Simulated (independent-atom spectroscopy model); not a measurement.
Model calculation of the refractive index n = 1 − δ + i β from Henke atomic scattering factors, independent atoms; the tables cover 30 eV to 30 keV.

The intended calculation: KZn₄P₃, density 4.047 g/cm³, photon energy 1740 eV.

Question: The run returned δ = 2.441e-01 and β = 5.664e-02. What was wrong with the input?

Answer: The density was typed in kg/m³, 1000 times too large, and δ and β scale with it. The sound input gives δ = 2.441e-04 and β = 5.664e-05. The typed input was:

```yaml
formula: KZn4P3
density: 4047   # g/cm3
photon_energy: 1740   # eV
```
